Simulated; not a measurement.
**HfSi, vacancy hop by nudged elastic band**

The input file (plane waves):

```yaml
crystal:
  lattice:
    - [6.872789, 0.0, 0.0]
    - [0.0, 7.526248, 0.0]
    - [0.0, 0.0, 5.21071]
  atoms:
    - { symbol: Si, position: [0.037635, 0.12800007, 0.63936426] }
    - { symbol: Si, position: [0.46221213, 0.37310899, 0.12954354] }
    - { symbol: Si, position: [0.542797, 0.12263523, 0.87057235] }
    - { symbol: Si, position: [0.96497178, 0.37034966, 0.36869503] }
    - { symbol: Hf, position: [0.17694795, 0.12518303, 0.1242733] }
    - { symbol: Hf, position: [0.3204145, 0.37933074, 0.61772109] }
    - { symbol: Hf, position: [0.67870026, 0.13067061, 0.37470703] }
    - { symbol: Hf, position: [0.82131117, 0.37540195, 0.87569742] }
    - { symbol: Si, position: [0.04053535, 0.6241849, 0.63022252] }
    - { symbol: Si, position: [0.45992952, 0.87114469, 0.13058565] }
    - { symbol: Si, position: [0.54100495, 0.62220179, 0.87061843] }
    - { symbol: Si, position: [0.95969051, 0.87871406, 0.36999936] }
    - { symbol: Hf, position: [0.17635352, 0.6283608, 0.12185939] }
    - { symbol: Hf, position: [0.68023063, 0.6248267, 0.37595733] }
    - { symbol: Hf, position: [0.82390513, 0.87655985, 0.87429924] }
kpoints:
  mp_grid: { grid: [2, 2, 3] }
magnetization:
  spin_polarized: false
scf:
  occupations: { method: cold, width: 0.15 }
hamiltonian:
  pseudopotentials: { kind: paw }
  xc: pbe
basis:
  ecutwfc: 420
neb:
  images: 5
  relax_end_points: true
  climbing: true
  f_tol: 0.05
  max_iterations: 40
  order_check: false
  final_atoms:
    - { symbol: Si, position: [0.037635, 0.12800007, 0.63936426] }
    - { symbol: Si, position: [0.46221213, 0.37310899, 0.12954354] }
    - { symbol: Si, position: [0.542797, 0.12263523, 0.87057235] }
    - { symbol: Si, position: [0.96497178, 0.37034966, 0.36869503] }
    - { symbol: Hf, position: [0.17694795, 0.12518303, 0.1242733] }
    - { symbol: Hf, position: [0.31668963, 0.87571038, 0.62487226] }
    - { symbol: Hf, position: [0.67870026, 0.13067061, 0.37470703] }
    - { symbol: Hf, position: [0.82131117, 0.37540195, 0.87569742] }
    - { symbol: Si, position: [0.04053535, 0.6241849, 0.63022252] }
    - { symbol: Si, position: [0.45992952, 0.87114469, 0.13058565] }
    - { symbol: Si, position: [0.54100495, 0.62220179, 0.87061843] }
    - { symbol: Si, position: [0.95969051, 0.87871406, 0.36999936] }
    - { symbol: Hf, position: [0.17635352, 0.6283608, 0.12185939] }
    - { symbol: Hf, position: [0.68023063, 0.6248267, 0.37595733] }
    - { symbol: Hf, position: [0.82390513, 0.87655985, 0.87429924] }
```

Run with:

```bash
dft run input.yaml --threads 4 --pin off --max-ram 8192MiB --backend cpu --events-out ev --progress --plain --runs-dir out
```

Origin of the cell: a database entry, scaled a little.

The cell is 1×2×1 cells of HfSi with one Hf taken out; atom 6 (Hf) hops into the empty site, 3.74 Å away before the end points are relaxed. All atoms were shaken by about 0.02 Å first.

Output (shortened):

```
SCF iter   1: F=—  HF=-115145.111255 eV  Δρ=3.54e-3  dr2=5.56e-2
SCF iter   2: F=—  HF=-115145.106108 eV  S|Δr|=    0.00e0  Δρ=1.49e-3  dr2=1.58e-2
SCF iter   3: F=—  HF=-115145.103662 eV  S|Δr|=    0.00e0  Δρ=7.16e-4  dr2=4.30e-3
[… 2 lines left out …]
SCF iter   6: F=—  HF=-115145.102739 eV  S|Δr|=    0.00e0  Δρ=2.03e-5  dr2=1.93e-6
SCF iter   7: F=—  HF=-115145.102738 eV  S|Δr|=    0.00e0  Δρ=6.72e-6  dr2=1.42e-7
SCF iter   8: F=-115145.102738 eV  HF=-115145.102738 eV  S|Δr|=    0.00e0  Δρ=2.41e-6  dr2=1.97e-8
NEB iter   1: max|band force component| = 1.736e1 eV/Å  barrier→ = 15.6155 eV  barrier← = 15.6156 eV  Δτ_max = 0.1992 Å  (67 SCF iters)
NEB iter   2: max|band force component| = 1.412e1 eV/Å  barrier→ = 11.7896 eV  barrier← = 11.7896 eV  Δτ_max = 0.1984 Å  (56 SCF iters)
NEB iter   3: max|band force component| = 8.528e0 eV/Å  barrier→ = 8.4916 eV  barrier← = 8.4916 eV  Δτ_max = 0.1981 Å  (49 SCF iters)
NEB iter   4: max|band force component| = 3.727e0 eV/Å  barrier→ = 6.7515 eV  barrier← = 6.7515 eV  Δτ_max = 0.1985 Å  (50 SCF iters)
NEB iter   5: max|band force component| = 1.701e0 eV/Å  barrier→ = 6.4260 eV  barrier← = 6.4260 eV  Δτ_max = 0.0962 Å  (46 SCF iters)
NEB iter   6: max|band force component| = 6.249e-1 eV/Å  barrier→ = 6.2311 eV  barrier← = 6.2311 eV  Δτ_max = 0.0514 Å  (44 SCF iters)
NEB iter   7: max|band force component| = 2.283e-1 eV/Å  barrier→ = 6.1788 eV  barrier← = 6.1788 eV  CI = image 3  Δτ_max = 0.0590 Å  (41 SCF iters)
NEB iter   8: max|band force component| = 1.871e-1 eV/Å  barrier→ = 6.1598 eV  barrier← = 6.1598 eV  CI = image 3  Δτ_max = 0.0371 Å  (38 SCF iters)
NEB iter   9: max|band force component| = 9.419e-2 eV/Å  barrier→ = 6.1552 eV  barrier← = 6.1553 eV  CI = image 3  Δτ_max = 0.0162 Å  (38 SCF iters)
NEB iter  10: max|band force component| = 6.368e-2 eV/Å  barrier→ = 6.1544 eV  barrier← = 6.1544 eV  CI = image 3  Δτ_max = 0.0057 Å  (31 SCF iters)
NEB iter  11: max|band force component| = 1.370e-2 eV/Å  barrier→ = 6.1540 eV  barrier← = 6.1540 eV  CI = image 3  Δτ_max = 0.0000 Å  (28 SCF iters)
--- NEB band (7 images, 11 band iterations, 488 SCF iterations, 63 more in tests of the images' electronic states and relaxations of end points) ---
  forward barrier  = 6.154028 eV
  backward barrier = 6.154030 eV
  lagrangian_above_aufbau_ev (what the smearing adds, to first order; not taken off the barriers): saddle image -0.016695 eV, end points -0.004007 and -0.003973 eV
  climbing image's point = of an order that was not read
  energies are F+E_penalty+E_count in eV, relative to image 0
  image     s (Å)  Δ vs image 0  max|band force component| (eV/Å)
      0    0.0000      0.000000                                 —
      1    0.7318      1.292570                          6.394e-3
      2    1.4637      4.636072                          9.651e-3
  *   3    2.1956      6.154028                          1.370e-2
      4    2.9277      4.635312                          9.658e-3
      5    3.6598      1.291317                          6.401e-3
      6    4.3918     -0.000002                                 —
```

The converged band:

| image | path over all atoms (Å) | ΔF (eV) | Hf x | y | z (Å) |
| --- | --- | --- | --- | --- | --- |
| 0 | 0.00 | 0.000 | 2.23 | 2.83 | 3.27 |
| 1 | 0.73 | 1.293 | 2.28 | 3.33 | 3.10 |
| 2 | 1.46 | 4.636 | 2.33 | 4.00 | 2.90 |
| 3 | 2.20 | 6.154 | 2.36 | 4.71 | 2.78 |
| 4 | 2.93 | 4.635 | 2.33 | 5.42 | 2.90 |
| 5 | 3.66 | 1.291 | 2.28 | 6.08 | 3.10 |
| 6 | 4.39 | 0.000 | 2.23 | 6.59 | 3.28 |

Relaxed start, forces in eV/Å:

```xyz
15
Lattice="6.873 0.000 0.000 0.000 7.526 0.000 0.000 0.000 5.211" Properties=species:S:1:pos:R:3:forces:R:3 pbc="T T T" image=0
Si    0.353    0.882    3.318    0.002    0.001    0.000
Si    3.194    2.825    0.700    0.002    0.000    0.001
Si    3.649    0.876    4.444    0.004   -0.003    0.002
Si    6.585    2.825    1.945   -0.004    0.000   -0.003
Hf    1.215    0.954    0.654    0.000    0.003    0.004
Hf    2.227    2.825    3.273    0.000   -0.001   -0.001
Hf    4.660    0.905    1.952    0.006    0.002    0.003
Hf    5.641    2.825    4.590   -0.005    0.001   -0.001
Si    0.353    4.768    3.318    0.001   -0.001    0.002
Si    3.130    6.588    0.725   -0.009    0.000   -0.006
Si    3.649    4.774    4.444    0.002    0.003    0.003
Si    6.637    6.588    1.886   -0.001    0.001   -0.005
Hf    1.214    4.696    0.654    0.003   -0.003    0.002
Hf    4.660    4.745    1.951    0.003    0.000    0.004
Hf    5.662    6.589    4.571   -0.004   -0.002   -0.005
```

Highest image (3), forces in eV/Å:

```xyz
15
Lattice="6.873 0.000 0.000 0.000 7.526 0.000 0.000 0.000 5.211" Properties=species:S:1:pos:R:3:forces:R:3 pbc="T T T" image=3
Si    0.606    0.943    3.398    0.010    0.000    0.000
Si    3.088    2.871    0.761    0.002    0.003    0.001
Si    3.456    0.943    4.353    0.003    0.000    0.003
Si    6.647    2.746    1.996   -0.003   -0.004    0.003
Hf    1.234    0.943    0.739   -0.007    0.000   -0.002
Hf    2.362    4.706    2.782   -0.005    0.000    0.005
Hf    4.604    0.943    1.954   -0.002    0.000   -0.004
Hf    5.643    2.642    4.673   -0.004   -0.005    0.001
Si   -0.039    4.706    3.436    0.014    0.000   -0.009
Si    3.088    6.541    0.761    0.002   -0.003    0.001
Si    3.972    4.706    4.589   -0.001    0.000    0.003
Si    6.647    6.666    1.996   -0.003    0.004    0.003
Hf    1.005    4.706    0.488    0.005    0.000    0.000
Hf    4.859    4.706    1.843   -0.007    0.000   -0.005
Hf    5.643    6.770    4.673   -0.004    0.005    0.001
```

Relaxed end, forces in eV/Å:

```xyz
15
Lattice="6.873 0.000 0.000 0.000 7.526 0.000 0.000 0.000 5.211" Properties=species:S:1:pos:R:3:forces:R:3 pbc="T T T" image=6
Si    0.351    1.002    3.321    0.002    0.004    0.000
Si    3.127    2.823    0.727   -0.001    0.000   -0.003
Si    3.647    1.010    4.447    0.002    0.001    0.003
Si    6.636    2.823    1.888    0.000    0.000   -0.007
Hf    1.213    0.931    0.657    0.004    0.000    0.000
Hf    2.227    6.587    3.275   -0.007   -0.001   -0.001
Hf    4.659    0.980    1.955   -0.002    0.002   -0.005
Hf    5.660    2.824    4.573   -0.004   -0.001    0.003
Si    0.351    4.644    3.321    0.003   -0.003    0.001
Si    3.192    6.586    0.703    0.002   -0.001    0.000
Si    3.647    4.637    4.446    0.003    0.000    0.004
Si    6.583    6.587    1.947    0.002   -0.001   -0.002
Hf    1.213    4.716    0.657    0.003    0.000    0.004
Hf    4.659    4.667    1.954   -0.002   -0.001   -0.005
Hf    5.638    6.586    4.591   -0.005    0.000    0.007
```

Barrier of this path: 6.15 eV forwards, 6.15 eV backwards, after 11 band iterations.

Caveats: no moments, though an odd count or open d shells may carry them; no spin-orbit coupling, though heavy elements are present; the k mesh is coarse if the cell is a metal; a small cell with a neutral vacancy and no spin, whose shape can make like sites unlike; the cell is held at a rescaled volume, and strain moves barriers; the hop was drawn among near neighbours and need not be the easiest path; few images and a loose tolerance, and neither the top nor the ends were tested for their order.

It ran for 20 min on 4 threads of Arm Neoverse N1, on a shared host, peak memory 2.5 GiB, from the program's own first density.
